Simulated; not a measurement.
Method: DFT PBE, scalar-relativistic, plane waves, PAW. All cells share a 420 eV cutoff and Γ-centred k meshes spaced at most about 0.3 Å⁻¹ (2π included). No spin polarisation.

All energies are static (0 K, no zero-point motion).

Two forms of CsGeBr3 were relaxed alike.

A.

```
CELL_PARAMETERS angstrom
7.92087 0.00000 0.00000
-3.96044 6.85968 0.00000
0.00000 0.00000 6.93597
ATOMIC_POSITIONS crystal
Cs 0.33333 0.66667 0.75000
Cs 0.66667 0.33333 0.25000
Ge 0.00000 0.00000 0.50000
Ge 0.00000 0.00000 0.00000
Br 0.16341 0.32681 0.25000
Br 0.83659 0.16341 0.75000
Br 0.83659 0.67319 0.75000
Br 0.16341 0.83659 0.25000
Br 0.67319 0.83659 0.25000
Br 0.32681 0.16341 0.75000
```

B.

```
CELL_PARAMETERS angstrom
5.60759 0.00000 0.00000
0.00000 5.60759 0.00000
0.00000 0.00000 5.60759
ATOMIC_POSITIONS crystal
Cs 0.00000 0.00000 0.00000
Ge 0.50000 0.50000 0.50000
Br 0.50000 0.50000 0.00000
Br 0.50000 0.00000 0.50000
Br 0.00000 0.50000 0.50000
```

Question: Which form is favoured at zero pressure, and by what margin per atom?

Answer: They are level within the accuracy (2 meV/atom apart, with B the lower in these runs). A has the hexagonal perovskite (2H) type, space group P6_3/mmc (No. 194), 37.7 Å³/atom and a gap of 2.54 eV on its mesh; B has the cubic perovskite type, space group Pm-3m (No. 221), 35.3 Å³/atom and a gap of 0.75 eV. Counting Br atoms around Cs and Ge (those within 1.25 times the shortest such distance or 1.15 times the sum of covalent radii, 1.27 where that leaves under three; the shortest distance is added where it exceeds 1.18 times the sum of covalent radii), A has Cs 12, Ge 6 from 2.8 Å and B has Cs 12, Ge 6. In A, around Cs lie 12 Br at 3.96–4.18 Å; Ge has 6 Br at 2.83 Å and 2 Ge at 3.47 Å; Br has 2 Ge at 2.83 Å, 8 Br at 3.88–4.13 Å and 4 Cs at 3.96–4.18 Å. In B, Cs is surrounded by 12 Br at 3.97 Å; Ge is surrounded by 6 Br at 2.80 Å; Br is surrounded by 2 Ge at 2.80 Å, 4 Cs at 3.97 Å and 8 Br at 3.97 Å. Origin: A, invented; B, reached from a Materials Project cell. The lowest form computed isn't among them: it has space group R3m (No. 160), 38.3 Å³/atom, is reached from a Materials Project cell and lies 18 meV/atom below the best shown.

Kohn–Sham gaps at this level usually fall short of measured ones. Cells relaxed within their symmetry can be saddle points. Some types were kept out of the candidates beforehand, so the set may lack a known form.
